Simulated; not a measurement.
Na₂Te: what the electron mass says about interband coupling

The calculation used DFT PBEsol, scalar-relativistic, plane waves, PAW.

Plane waves to 420 eV, a k mesh through Γ of 6×6×6 on the computed 3-atom cell and Gaussian smearing (0.02 eV); no spin polarisation.

Relaxed cell: Fm-3m, a = 7.246 Å, b = 7.246 Å, c = 7.246 Å, α = 90.00°, β = 90.00°, γ = 90.00°, 3 atoms in the primitive cell. Whether it is the stable form of this composition wasn't checked.

The direct gap at Γ is 2.020 eV, and at Γ the conduction band has a mass of 0.2078 mₑ and the lightest hole 0.2794 mₑ, both along x.

**Question.** Use two-band k·p theory to get the Kane energy. As an exercise, what mass follows if the true gap is 1.5 times the computed one (semilocal functionals can miss by more, threefold or worse in zinc and cadmium oxides)?

**Answer.** Coupling to the valence top alone gives mₑ/m* = 1 + E_P/E_g, so E_P = E_g (mₑ/m* − 1) = 2.020 × (4.81 − 1) = 7.7 eV. The light hole is the mirror band, mₑ/mₗₕ = E_P/E_g − 1, and gives 9.3 eV; the spread shows what other bands add. Fits to experiment give about 15 to 31 eV for common tetrahedral semiconductors; the figure from the electron is a net one, lowered by higher conduction bands, and semilocal functionals tend to give less. With E_P fixed and E_g = 3.03 eV the mass becomes 0.282 mₑ: in this model the mass grows with the gap, in proportion where E_P ≫ E_g, which is why functionals that close gaps give light electrons. A correction that opens the gap also strengthens the coupling, so the true mass usually rises less. Remote bands and spin-orbit splitting are left out of the model.

Spin-orbit coupling is left out, which matters for the bands of heavy elements.

Cost: of two of the runs behind this (inputs of 3 atoms), the shorter took 3.5 s of wall time and the longer 23 s, on one thread of Arm Neoverse V1. Of these: PBEsol single point, 23 s. Launch command: `dft run input.yaml --threads 1 --pin off --max-ram 2560MiB --backend cpu --events-out ev --progress --plain --runs-dir out`. The hosts were shared, and the program was a development build.
